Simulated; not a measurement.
**Calculated ¹⁸¹Ta nuclear quadrupole resonance for Ta2O5**

Cell: a computed structure from the Materials Project (it need not be an observed phase), atoms as given.

Space group Pmmn:1 (No. 59); a = 3.8152, b = 12.9677, c = 3.8927 Å.

```csv
site,Wyckoff,site symmetry,x,y,z
Ta,4e,m..,0.0000,0.6457,0.5428
O5,4e,m..,0.5000,0.6852,0.5033
O9,4e,m..,0.0000,0.3510,0.0127
O12,2b,mm2,0.5000,0.0000,0.4919
```

One atom of each set is listed.

Method: Kohn–Sham DFT, PBE, plane waves and PAW, scalar-relativistic, 420 eV cutoff, Γ-centred 5×2×5 k-points, Fermi–Dirac smearing 0.02 eV.

¹⁸¹Ta: I = 7/2, Q = 3170 mb (year-2017 value). Static lattice, zero field.

(1) Predict the zero-field ¹⁸¹Ta lines of each site.

Results:

(1) For I = 7/2 and η = 0 the lines are |C_Q|/14 times 1, 2 and 3; η shifts the lowest up most.

```csv
site,atoms,V_zz (10²¹ V/m²),C_Q (MHz),η,line frequencies (MHz)
Ta,4,-35.6,-2726,0.15,"209.5, 384.9, 582.9"
```

At this cell the PBE pressure is 7 GPa, so with PBE the cell would grow if it were relaxed. The entry's cell may itself be off. The largest force is 0.4 eV/Å, so the atoms aren't at the calculated equilibrium and relaxing them would move these values. Without spin–orbit coupling the gradients at and beside Ta can be off by some per cent, at some sites by more. With these PAW files V_zz is typically within 2 to 3 % of all-electron values, but misses above 10 % occur on Ta.

Hardware: 1 thread of Arm Neoverse N1 (aarch64; 56 cores open to the job, memory cap 2.5 GiB, no GPU), a shared host with a load of 0.9 a core. Wall time 50 s, CPU time 50 s, peak memory 0.59 GiB.
